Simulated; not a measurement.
⁸¹Br NMR of the central transition in H4BrN

Cell: a structure deposited in the COD, ions relaxed with PBE at fixed cell.

Space group P4/nmm:1 (No. 129); a = 5.8260, c = 4.1360 Å.

| site | Wyckoff | site symmetry | x | y | z |
| --- | --- | --- | --- | --- | --- |
| H | 8i | .m. | 0.0000 | 0.1472 | 0.1440 |
| Br | 2c | 4mm | 0.0000 | 0.5000 | 0.4251 |
| N | 2a | -4m2 | 0.0000 | 0.0000 | 0.0000 |

One atom of each set is listed.

All values are calculated (DFT, PBE, plane waves and PAW, scalar-relativistic, 420 eV cutoff, Γ-centred 5×5×7 k-points, Fermi–Dirac smearing 0.02 eV), not measured.

⁸¹Br has I = 3/2 and Q = 257.9 mb (Pyykkö 2018); at 35.2 T its Larmor frequency is ν₀ = 406.2 MHz. Only the quadrupole interaction is simulated: positions count from each site's isotropic chemical shift, and shift anisotropy, dipolar and J coupling are left out.

Problem. Give C_Q, η, the quadrupolar product P_Q = |C_Q|(1 + η²/3)^½, the second-order isotropic shift and the breadth of the pattern (static powder) for each Br site.

Solution. 

```json
{"site": "Br", "first shell": "4 H at 2.36 Å; also 8 N at 3.40–3.76 Å", "C_Q (MHz)": "-23.9", "η": "0.00", "P_Q (MHz)": "23.9", "δ_QIS (ppm)": "-86.6", "breadth (kHz)": "183"}
```

δ_QIS = −(ν_Q²/30ν₀²)[I(I+1) − 3/4](1 + η²/3) × 10⁶ ppm with ν_Q = 3|C_Q|/[2I(2I−1)]; it falls as 1/B₀² in ppm, and the breadth as 1/B₀ in kHz.

An axis of threefold or higher order runs through Br, so V_zz lies along it and η is zero.

Timing: a run of the calculation behind this (12 atoms in its input) took 24 s of wall time on one thread of Arm Neoverse V1. Launch command: `dft run input.yaml --threads 1 --pin off --max-ram 2560MiB --backend cpu --events-out ev --progress --plain --runs-dir out`. The host was shared, so the time is rough. The program was a development build.
